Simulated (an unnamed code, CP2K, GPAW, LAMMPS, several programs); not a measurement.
# BN from cheap methods to r2SCAN, part 3 of 3

BN is computed with 10 methods, from the cheapest up to r2SCAN.

Several programs; a static lattice, no spin polarisation.

## (8) coarse PBE (low cutoff and mesh, the unnamed code)

Contents of input.yaml:

```yaml
crystal:
  lattice:
    - [0.0, 1.8048254656, 1.8048254656]
    - [1.8048254656, 0.0, 1.8048254656]
    - [1.8048254656, 1.8048254656, 0.0]
  atoms:
    - { symbol: B, position: [0.0, 0.0, 0.0] }
    - { symbol: "N", position: [0.25, 0.25, 0.25] }
kpoints:
  mp_grid: { grid: [4, 4, 4] }
  band_path:
    path:
      - [0.0, 0.0, 0.0]
      - [-0.5, -0.5, 0.0]
      - [-0.375, -0.375, 0.25]
      - [-0.375, 0.0, 0.375]
      - [0.0, 0.0, 0.5]
      - [-0.5, -0.25, 0.25]
      - [0.0, 0.5, 0.5]
    npoints: 1
hamiltonian:
  xc: pbe
scf:
  occupations: { method: fermi_dirac, width: 0.02 }
  n_extra_bands: 4
output:
  forces: true
  stress: true
  eigenvalues: true
basis:
  ecutwfc: 260
```

Started as:

```bash
$ dft run input.yaml --threads 2 --pin off --max-ram 3686MiB --backend cpu --events-out ev --progress --plain --runs-dir out
```

The log of the run:

```text
Warning: basis.ecutwfc = 260 eV is below the records' recommended 420 eV, and the density's cutoff is lower with it unless basis.ecutrho_ratio is high enough to keep the records' density cutoff: compare with a run at a higher cutoff
Warning: RAYON_NUM_THREADS=2 ignored (pool sized by the plan → 2); use --threads N
scf.n_extra_bands = 4 over 4 filled bands (N_el = 8.0): the run solves 8 bands
Engine: dft, aarch64-unknown-linux-gnu
Pseudopotentials: kind: paw
Pseudopotential: B, paw, valence charge 3, recommended cutoff 420 eV (normal), B.paw
Pseudopotential: N, paw, valence charge 5, recommended cutoff 420 eV (normal), N.paw
Functional definition: PBE
  parameter kappa = 0.804
  parameter beta = 0.06672455060314922
  exchange = pbe_x(kappa = kappa, mu = beta*pi^2/3)
  correlation = pbe_c(beta = beta)
Crystal: 2 atoms, lattice volume = 11.758 Å³
Basis set: ecut = 260 eV, 113 PW (Γ), exchange–correlation on 30×30×30 points (8 copies of the dense FFT grid, shifted against one another)
Bands: 8, of which v1, the nominal top of the filled ones, is band 4 counted from 1 (3 counted from 0)
Symmetry: 24 space group operations
Space group: F-43m (ITA 216), of the structure as read, at distance tolerance 2.3e-5 Å
k-points: 8 of 64 (time reversal used)
Non-local potential: B, projectors of the file, l = 0: 2, l = 1: 2, l = 2: 1
Non-local potential: N, projectors of the file, l = 0: 2, l = 1: 2, l = 2: 1
PAW form: soft (Blöchl's): semilocal exchange-correlation on the pseudo side does not see the compensation charge
PAW one-centre angular grid: B, 110 points (default); XC on 64 Gauss nodes
PAW one-centre angular grid: N, 110 points (default); XC on 64 Gauss nodes
Initial density: superposition of atomic densities (neutral atoms: chi_scale 0, normalization atom), corrected by the library's trained network
Initial wavefunctions: pseudopotential atomic-orbital guess
Functional: x = pbe(κ = 0.804, μ = 0.2195149727645171), c = pbe(β = 0.06672455060314922)
SCF iter   1: F=—  HF=-541.424585 eV  |F-HF|=—  |Δ(HF+E_count)|=         —  Δρ=2.63e-2  dr2=2.06e-2  ethr=1.77e-3  ⟨swp⟩=4.4  Hψ=402  notcnv=0
preconditioner: auto → none  [insulator: Δε(μ)=4.322 eV  Ē_g=20.073 eV  σ=0.020 eV  W_gap=1.00  n_scr=0 (ndim 8)  ℏωp=30.6 eV  f_vac=0.000  D(μ)=0.00/eV (n_scr^D=0)  ε∞_Penn≈3.3]
SCF iter   2: F=—  HF=-541.424417 eV  |F-HF|=—  |Δ(HF+E_count)|=   1.68e-4  Δρ=1.10e-2  dr2=3.80e-3  ethr=2.58e-4  ⟨swp⟩=2.8  Hψ=179  notcnv=0
SCF iter   3: F=—  HF=-541.425814 eV  |F-HF|=—  |Δ(HF+E_count)|=   1.40e-3  Δρ=4.93e-3  dr2=4.82e-4  ethr=4.75e-5  ⟨swp⟩=2.0  Hψ=96  notcnv=0
SCF iter   4: F=—  HF=-541.426297 eV  |F-HF|=—  |Δ(HF+E_count)|=   4.83e-4  Δρ=2.83e-4  dr2=3.45e-6  ethr=6.03e-6  ⟨swp⟩=2.6  Hψ=122  notcnv=0
SCF iter   5: F=—  HF=-541.426295 eV  |F-HF|=—  |Δ(HF+E_count)|=   2.32e-6  Δρ=3.34e-5  dr2=5.32e-8  ethr=4.31e-8  ⟨swp⟩=2.4  Hψ=94  notcnv=0
SCF iter   6: F=-541.426295 eV  HF=-541.426295 eV  |F-HF|=7.59e-10  |Δ(HF+E_count)|=   5.79e-8  Δρ=3.59e-6  dr2=1.11e-9  ethr=6.65e-10  ⟨swp⟩=1.6  Hψ=198  notcnv=0
SCF 1 converged in 6 iterations: F = -541.426295 eV  dr2 = 1.11e-9
NSCF: frozen V_eff on 7 k-points
SCF converged after 6 iterations
Free energy (F): -541.426295 eV
Harris-Foulkes:  -541.426295 eV  (|F-HF|=7.59e-10)
Internal energy: -541.426295 eV  (E = F + TS)
E sigma→0 (E₀):  -541.426295 eV
Fermi energy:    13.519835 eV
--- Per-component energies (eV) ---
  E_band       = 27.128192
  E_kinetic    = 188.679675
  E_local      = -173.467527  (includes V_loc(G=0)·N_el)
  E_nonlocal   = 53.497362
  E_hartree    = 48.660312
  E_xc         = -94.457314
  E_vxc        = -117.537667  (∫ρ·V_xc dr)
  E_paw        = -205.424442  (= ΣΔE_a)
  E_vpaw       = -21.365401  (= ΣTr[D̂ρ^β])
  E_aug_tail   = 0.001371  (compensation charges beyond the density's cutoff)
  E_ewald      = -358.915733
  E_smearing   = -0.000000  (= −TS)
  E_closure    = 0.000000  (closes the sum)
  Σ components = -541.426295   (vs F -541.426295, Δ=0.00e0)
--- Forces (eV/Å), atoms counted from 1 ---
  atom   1  B      0.00000000    -0.00000000     0.00000000
  atom   2  N     -0.00000000    -0.00000000    -0.00000000
  max |Σ_I F_I| component: 6.01e-16 eV/Å
--- Stress (GPa, compression-positive) ---
       11.167375       0.000000      -0.000000
       -0.000000      11.167375       0.000000
        0.000000       0.000000      11.167375
  P = ⅓ Tr σ = 11.1674 GPa (111.674 kbar)
--- Band table (eV; the first three rows and the last of 8) ---
  k-point 0: bands = ["-9.0649", "11.3180", "11.3180", "11.3180", "20.2520", "20.2520", "20.2520", "21.5394"]
  k-point 1: bands = ["-7.5861", "5.8318", "10.1864", "10.1864", "20.9684", "21.7360", "21.7360", "25.1449"]
  k-point 2: bands = ["-4.8458", "0.5792", "9.4577", "9.4577", "21.4116", "22.0976", "22.0976", "26.7976"]
  k-point 7: bands = ["-3.1756", "3.7147", "4.3155", "4.7626", "21.0157", "24.6401", "25.8559", "26.1971"]
```

It took 0.21 s on 2 threads of Arm Neoverse V2, shared host; peak memory 0.23 GiB.

Gap 4.40 eV; pressure 11.2 GPa.

Further single points at scaled volumes (the reference cell, shape and fractional coordinates held; logs not shown):

| volume (Å³/atom) | energy (meV/atom, from the lowest) |
| --- | --- |
| 5.41 | 114.8 |
| 5.64 | 57.1 |
| 5.88 | 0.0 |
| 6.11 | 25.1 |
| 6.35 | 23.3 |
| 6.58 | 77.3 |

No fit is made from these points.

## (9) PBE (plane waves, the unnamed code)

Changes to input.yaml since step 8:

```diff
@@ -9,3 +9,3 @@
 kpoints:
-  mp_grid: { grid: [4, 4, 4] }
+  mp_grid: { grid: [12, 12, 12] }
   band_path:
@@ -23,3 +23,3 @@
 scf:
-  occupations: { method: fermi_dirac, width: 0.02 }
+  occupations: { method: fixed }
   n_extra_bands: 4
@@ -29,3 +29 @@
   eigenvalues: true
-basis:
-  ecutwfc: 260
```

Started as:

```bash
$ dft run input.yaml --threads 2 --pin off --max-ram 3686MiB --backend cpu --events-out ev --progress --plain --runs-dir out
```

The log of the run:

```text
Warning: RAYON_NUM_THREADS=2 ignored (pool sized by the plan → 2); use --threads N
scf.n_extra_bands = 4 over 4 filled bands (N_el = 8.0): the run solves 8 bands
Engine: dft, aarch64-unknown-linux-gnu
Pseudopotentials: kind: paw
Pseudopotential: B, paw, valence charge 3, recommended cutoff 420 eV (normal), B.paw
Pseudopotential: N, paw, valence charge 5, recommended cutoff 420 eV (normal), N.paw
Functional definition: PBE
  parameter kappa = 0.804
  parameter beta = 0.06672455060314922
  exchange = pbe_x(kappa = kappa, mu = beta*pi^2/3)
  correlation = pbe_c(beta = beta)
Crystal: 2 atoms, lattice volume = 11.758 Å³
Basis set: ecut = 420 eV, 259 PW (Γ), exchange–correlation on 36×36×36 points (8 copies of the dense FFT grid, shifted against one another)
Bands: 8, of which v1, the nominal top of the filled ones, is band 4 counted from 1 (3 counted from 0)
Symmetry: 24 space group operations
Space group: F-43m (ITA 216), of the structure as read, at distance tolerance 2.3e-5 Å
k-points: 72 of 1728 (time reversal used)
Non-local potential: B, projectors of the file, l = 0: 2, l = 1: 2, l = 2: 1
Non-local potential: N, projectors of the file, l = 0: 2, l = 1: 2, l = 2: 1
PAW form: soft (Blöchl's): semilocal exchange-correlation on the pseudo side does not see the compensation charge
PAW one-centre angular grid: B, 110 points (default); XC on 64 Gauss nodes
PAW one-centre angular grid: N, 110 points (default); XC on 64 Gauss nodes
Initial density: superposition of atomic densities (neutral atoms: chi_scale 0, normalization atom), corrected by the library's trained network
Initial wavefunctions: pseudopotential atomic-orbital guess
Functional: x = pbe(κ = 0.804, μ = 0.2195149727645171), c = pbe(β = 0.06672455060314922)
SCF iter   1: F=—  HF=-542.273535 eV  |F-HF|=—  |Δ(HF+E_count)|=         —  Δρ=1.53e-3  dr2=1.30e-4  ethr=1.77e-3  ⟨swp⟩=3.8  Hψ=3272  notcnv=0  defer=110
preconditioner: auto → none  [insulator: Δε(μ)=4.478 eV  Ē_g=20.075 eV  n_scr=0 (ndim 8)  ℏωp=30.6 eV  f_vac=0.000  ε∞_Penn≈3.3]
SCF iter   2: F=—  HF=-542.273664 eV  |F-HF|=—  |Δ(HF+E_count)|=   1.29e-4  Δρ=8.16e-4  dr2=2.17e-5  ethr=1.63e-6  ⟨swp⟩=2.1  Hψ=1568  notcnv=0  defer=128
SCF iter   3: F=—  HF=-542.273717 eV  |F-HF|=—  |Δ(HF+E_count)|=   5.31e-5  Δρ=3.44e-4  dr2=5.30e-6  ethr=2.71e-7  ⟨swp⟩=2.4  Hψ=852  notcnv=0  defer=61
iter 4 did not close the SCF: its close was put off for the readings that it lacked (scf_convergence_deferred on its scf_iter line)
SCF iter   4: F=-542.273731 eV  HF=-542.273731 eV  |F-HF|=1.78e-8  |Δ(HF+E_count)|=   1.35e-5  Δρ=2.20e-5  dr2=1.55e-8  ethr=6.63e-8  ⟨swp⟩=2.3  Hψ=833  notcnv=0  defer=93
iter 5 did not close the SCF: its close was put off for the readings that it lacked (scf_convergence_deferred on its scf_iter line)
SCF iter   5: F=-542.273731 eV  HF=-542.273731 eV  |F-HF|=3.65e-9  |Δ(HF+E_count)|=   1.90e-8  Δρ=7.33e-6  dr2=1.54e-9  ethr=1.94e-10  ⟨swp⟩=2.2  Hψ=760  notcnv=0  defer=95
SCF iter   6: F=-542.273731 eV  HF=-542.273731 eV  |F-HF|=8.07e-12  |Δ(HF+E_count)|=   4.08e-9  Δρ=7.46e-7  dr2=2.39e-11  ethr=1.92e-11  ⟨swp⟩=3.3  Hψ=2727  notcnv=0
SCF 1 converged in 6 iterations: F = -542.273731 eV  dr2 = 2.39e-11
NSCF: frozen V_eff on 7 k-points
SCF converged after 6 iterations
Free energy (F): -542.273731 eV
Harris-Foulkes:  -542.273731 eV  (|F-HF|=8.07e-12)
Internal energy: -542.273731 eV  (E = F + TS)
E sigma→0 (E₀):  -542.273731 eV
Fermi energy:    11.251157 eV
--- Per-component energies (eV) ---
  E_band       = 26.836972
  E_kinetic    = 185.881478
  E_local      = -174.863945  (includes V_loc(G=0)·N_el)
  E_nonlocal   = 56.622447
  E_hartree    = 48.993325
  E_xc         = -93.512597
  E_vxc        = -116.317041  (∫ρ·V_xc dr)
  E_paw        = -206.478810  (= ΣΔE_a)
  E_vpaw       = -22.472728  (= ΣTr[D̂ρ^β])
  E_aug_tail   = 0.000104  (compensation charges beyond the density's cutoff)
  E_ewald      = -358.915733
  E_smearing   = -0.000000  (= −TS)
  E_closure    = -0.000000  (closes the sum)
  Σ components = -542.273731   (vs F -542.273731, Δ=0.00e0)
--- Forces (eV/Å), atoms counted from 1 ---
  atom   1  B      0.00000000    -0.00000000    -0.00000000
  atom   2  N     -0.00000000     0.00000000     0.00000000
  max |Σ_I F_I| component: 5.64e-16 eV/Å
--- Stress (GPa, compression-positive) ---
        4.739795       0.000000       0.000000
        0.000000       4.739795       0.000000
       -0.000000       0.000000       4.739795
  P = ⅓ Tr σ = 4.7398 GPa (47.398 kbar)
--- Band table (eV; the first three rows and the last of 72) ---
  k-point 0: bands = ["-9.0310", "11.2512", "11.2512", "11.2512", "20.1034", "20.1034", "20.1034", "21.6451"]
  k-point 1: bands = ["-8.8612", "10.3381", "11.0703", "11.0703", "20.3149", "20.3785", "20.3785", "22.2092"]
  k-point 2: bands = ["-8.3584", "8.2319", "10.6291", "10.6291", "20.6337", "21.0172", "21.0172", "23.5388"]
  k-point 71: bands = ["-3.1049", "3.6457", "4.2546", "4.7179", "20.8760", "24.6003", "25.7899", "25.9786"]
```

Run time: 0.57 s. Hardware: 2 threads of Arm Neoverse V2, shared host; peak memory 0.24 GiB.

Gap 4.48 eV; pressure 4.7 GPa.

An earlier relaxation at this level, not shown, gives 5.95 Å³ an atom.

Further single points at scaled volumes (its own cell, shape and fractional coordinates held; logs not shown):

| volume (Å³/atom) | energy (meV/atom, from the lowest) |
| --- | --- |
| 5.59 | 27.6 |
| 5.77 | 6.7 |
| 5.95 | 0.0 |
| 6.13 | 5.9 |
| 6.31 | 22.6 |

A third-order Birch-Murnaghan fit gives V₀ = 5.95 Å³ an atom and B₀ = 372 GPa, with shape and fractional coordinates held.

## (10) r2SCAN (plane waves, the unnamed code)

Changes to input.yaml since step 9:

```diff
@@ -21,3 +21,3 @@
 hamiltonian:
-  xc: pbe
+  xc: r2scan
 scf:
```

Started as:

```bash
$ dft run input.yaml --threads 2 --pin off --max-ram 3686MiB --backend cpu --events-out ev --progress --plain --runs-dir out
```

The log of the run (excerpt; [...] marks lines left out):

```text
Warning: RAYON_NUM_THREADS=2 ignored (pool sized by the plan → 2); use --threads N
scf.n_extra_bands = 4 over 4 filled bands (N_el = 8.0): the run solves 8 bands
[...]
Pseudopotentials: kind: paw
Pseudopotential: B, paw, valence charge 3, recommended cutoff 500 eV (meta_gga), B.paw
Pseudopotential: N, paw, valence charge 5, recommended cutoff 500 eV (meta_gga), N.paw
Functional definition: r2SCAN
[...]
Crystal: 2 atoms, lattice volume = 11.758 Å³
[...]
--- Forces (eV/Å), atoms counted from 1 ---
  atom   1  B      0.00000000    -0.00000000    -0.00000000
  atom   2  N     -0.00000000    -0.00000000     0.00000000
[...]
--- Stress (GPa, compression-positive) ---
        0.027798       0.000000      -0.000000
       -0.000000       0.027798       0.000000
       -0.000000       0.000000       0.027798
  P = ⅓ Tr σ = 0.0278 GPa (0.278 kbar)
--- Band table (eV; the first three rows and the last of 72) ---
  k-point 0: bands = ["-10.2592", "11.0805", "11.0805", "11.0805", "20.6677", "20.6677", "20.6677", "22.1759"]
[...]
```

Run time: 1 s. Hardware: 2 threads of Arm Neoverse V2, shared host; peak memory 0.28 GiB.

Gap 5.00 eV; pressure 0.0 GPa.

An earlier relaxation at this level, not shown, gives 5.88 Å³ an atom.

Further single points at scaled volumes (its own cell, shape and fractional coordinates held; logs not shown):

| volume (Å³/atom) | energy (meV/atom, from the lowest) |
| --- | --- |
| 5.53 | 28.5 |
| 5.70 | 6.8 |
| 5.88 | 0.0 |
| 6.06 | 6.2 |
| 6.23 | 23.6 |

A third-order Birch-Murnaghan fit gives V₀ = 5.88 Å³ an atom and B₀ = 392 GPa, with shape and fractional coordinates held.

## (11) All methods side by side

Run the same way but not shown above: BN.extep, PBE/single-zeta, GLLB-SC.

Gap and time are those of the single point on the reference cell; the volume comes from each method's relaxation, or else from its energy curve; the modulus is at fixed shape. Times are rough (shared host). GLLB-SC's gap includes its derivative discontinuity.

| method | kind | gap (eV) | volume (Å³/atom) | B₀ (GPa) | atoms computed | CPU time |
| --- | --- | --- | --- | --- | --- | --- |
| BN.extep | force field | – | 5.63 | 402 | 2 | – |
| BNC.tersoff | force field | – | 5.33 | 466 | 2 | – |
| DFTB | tight binding | 9.57 | – | – | 2 | – |
| PBE/DZVP | small basis | 4.54 | 5.97 | 366 | 2 | – |
| PBE/single-zeta | small basis | 6.48 | – | – | 2 | – |
| PBE/SZV | small basis | 8.49 | 6.19 | 365 | 2 | – |
| coarse PBE | low cutoff and mesh | 4.40 | – | – | 2 | 0.32 s |
| GLLB-SC | model potential | 5.88 | – | – | 2 | – |
| PBE | plane waves | 4.48 | 5.95 | 372 | 2 | 1 s |
| r2SCAN | plane waves | 5.00 | 5.88 | 392 | 2 | 1.9 s |

## (12) Outcome

This closing draws on all 3 parts.

```
                                               quantity                                    value
                                                 r2SCAN    gap 5.00 eV, 5.88 Å³/atom, B₀ 392 GPa
         gap: nearest and farthest of the other methods     PBE/DZVP (-0.47 eV), DFTB (+4.57 eV)
      volume: nearest and farthest of the other methods  PBE/DZVP (+1.6 %), BNC.tersoff (-9.3 %)
bulk modulus: nearest and farthest of the other methods     BN.extep (+3 %), BNC.tersoff (+19 %)
```

**Reading.** For the gap, of the 6 methods compared (full PBE left aside), PBE/DZVP comes nearest to r2SCAN and DFTB is farthest. Among the 4 methods compared for the volume (full PBE left aside), PBE/DZVP is nearest to r2SCAN and BNC.tersoff farthest. Among the 4 methods compared for the bulk modulus (full PBE left aside), BN.extep is nearest to r2SCAN and BNC.tersoff farthest. Classical potentials are fitted to lattice constants of common crystals, so a close volume there is built in, not predicted. A minimal basis or a coarse cutoff and mesh shifts results by its own error, so closeness to r2SCAN can be chance. GLLB-SC is compared with its derivative discontinuity added. No volume is given for DFTB, PBE/single-zeta, coarse PBE, which can hide a larger miss. r2SCAN is a yardstick, not the truth: it usually gives gaps below the measured ones. Measured gap of BN: 6.4 eV (indirect; 300 K; a printed reference work, monograph). This calculation gives 5.00 eV (-1.40 eV). That value is r2SCAN's. Of all methods here PBE/single-zeta lies nearest to the measured gap (6.48 eV), which may be luck in a method this rough. Against the measured bulk modulus of BN, 395 GPa (300 K; quoted in “Effect of nanostructuration on compressibility of cubic BN”, 2012, arxiv:1208.3664), the calculated 392 GPa is off by -0.8 %. That value is r2SCAN's, at fixed shape and without vibrations.
